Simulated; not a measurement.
**What is wrong with this input? (TiCo2)**

Intended: TiCo2, PBE, plane waves and PAW. The input:

```yaml
crystal:
  lattice:
    - [0.0, 3.352, 3.352]
    - [3.352, 0.0, 3.352]
    - [3.352, 3.352, 0.0]
  atoms:
    - { symbol: Ti, position: [0.5, 0.5, 0.5] }
    - { symbol: Ti, position: [0.75, 0.75, 0.75] }
    - { symbol: Co, position: [0.125, 0.125, 0.125] }
    - { symbol: Co, position: [0.625, 0.125, 0.125] }
    - { symbol: Co, position: [0.125, 0.125, 0.625] }
    - { symbol: Co, position: [0.125, 0.625, 0.125] }
basis:
  ecutwfc: 420
kpoints:
  mp_grid: { grid: [10, 10, 10] }
hamiltonian:
  xc: pbe
scf:
  occupations: { method: gaussian, width: 0.1 }
output:
  forces: true
  stress: true
  eigenvalues: true
```

Command:

```bash
dft run input.yaml --threads 1 --pin off --max-ram 2560MiB --backend cpu --events-out ev --progress --plain --runs-dir out
```

Output, shortened (HF is the Harris–Foulkes energy, dr2 the density residual in eV):

```text
Pseudopotential: Ti, paw, valence charge 12, recommended cutoff 420 eV (normal)
Pseudopotential: Co, paw, valence charge 17, recommended cutoff 420 eV (normal)
Crystal: 6 atoms, lattice volume = 75.326 Å³
Basis set: ecut = 420 eV, 1459 PW (Γ), exchange–correlation on 64×64×64 points (8 copies of the dense FFT grid, shifted against one another)
Bands: 56, of which v1, the nominal top of the filled ones, is band 46 counted from 1 (45 counted from 0)
Symmetry: 48 space group operations
Space group: Fd-3m (ITA 227), of the structure as read, at distance tolerance 4.2e-5 Å
k-points: 47 of 1000
Initial density: superposition of atomic densities, corrected by the library's trained network
SCF iter   1: HF=-25505.776688 eV  Δρ=3.30e-3  dr2=6.05e-3
SCF iter   2: HF=-25505.778804 eV  Δρ=1.65e-3  dr2=1.62e-3
SCF iter   3: HF=-25505.778703 eV  Δρ=5.07e-4  dr2=1.33e-4
SCF iter   4: HF=-25505.778679 eV  Δρ=1.32e-4  dr2=1.04e-5
SCF iter   5: HF=-25505.778685 eV  Δρ=4.16e-5  dr2=1.57e-6
SCF iter   6: F=-25505.778685 eV  HF=-25505.778685 eV  Δρ=1.34e-5  dr2=3.77e-8
SCF 1 converged in 6 iterations: F = -25505.778685 eV  dr2 = 3.77e-8
SCF converged after 6 iterations
Free energy (F): -25505.778685 eV
E sigma→0 (E₀):  -25505.755859 eV
Entropy (-TS):   -0.045651 eV (-7.609 meV/atom)
Fermi energy:    17.004429 eV
--- Forces (eV/Å), atoms counted from 1 ---
  atom   1  Ti     0.00000000    -0.00000000     0.00000000
  atom   2  Ti     0.00000000     0.00000000    -0.00000000
  atom   3  Co     0.00000000    -0.00000000    -0.00000000
  atom   4  Co     0.00000000    -0.00000000    -0.00000000
  atom   5  Co     0.00000000    -0.00000000    -0.00000000
  atom   6  Co     0.00000000    -0.00000000     0.00000000
--- Stress (GPa, compression-positive) ---
       -5.755255       0.000000       0.000000
       -0.000000      -5.755255       0.000000
        0.000000      -0.000000      -5.755255
  P = ⅓ Tr σ = -5.7553 GPa (-57.553 kbar)
```

Task: Which fault does the input hold?
A. A smearing wider than the gap allows
B. A cutoff far under the potentials' need
C. Fixed occupations on a metal
D. An unconverged density accepted at the iteration limit
E. No spin polarisation on a magnet

Result: E. Without spin the run can't find the magnetic state. The cure is spin polarisation with moments.

Mended input, as a difference:

```diff
 crystal:
   atoms:
-    - { symbol: Ti, position: [0.5, 0.5, 0.5] }
-    - { symbol: Ti, position: [0.75, 0.75, 0.75] }
-    - { symbol: Co, position: [0.125, 0.125, 0.125] }
-    - { symbol: Co, position: [0.625, 0.125, 0.125] }
-    - { symbol: Co, position: [0.125, 0.125, 0.625] }
-    - { symbol: Co, position: [0.125, 0.625, 0.125] }
+    - { symbol: Ti, position: [0.5, 0.5, 0.5], spin: -0.36 }
+    - { symbol: Ti, position: [0.75, 0.75, 0.75], spin: -0.36 }
+    - { symbol: Co, position: [0.125, 0.125, 0.125], spin: 0.9 }
+    - { symbol: Co, position: [0.625, 0.125, 0.125], spin: 0.9 }
+    - { symbol: Co, position: [0.125, 0.125, 0.625], spin: 0.9 }
+    - { symbol: Co, position: [0.125, 0.625, 0.125], spin: 0.9 }
+magnetization:
+  spin_polarized: true
```

The mended run converges, with a pressure of -3.54 GPa, no gap, site moments (μB) Ti -0.32 (×2), Co +0.80 (×4). The faulty run's energy lay 4.68 meV per atom higher.

The mended run took 53 s on 1 thread of Arm Neoverse V1, with other jobs on the host, peak memory 0.6 GiB.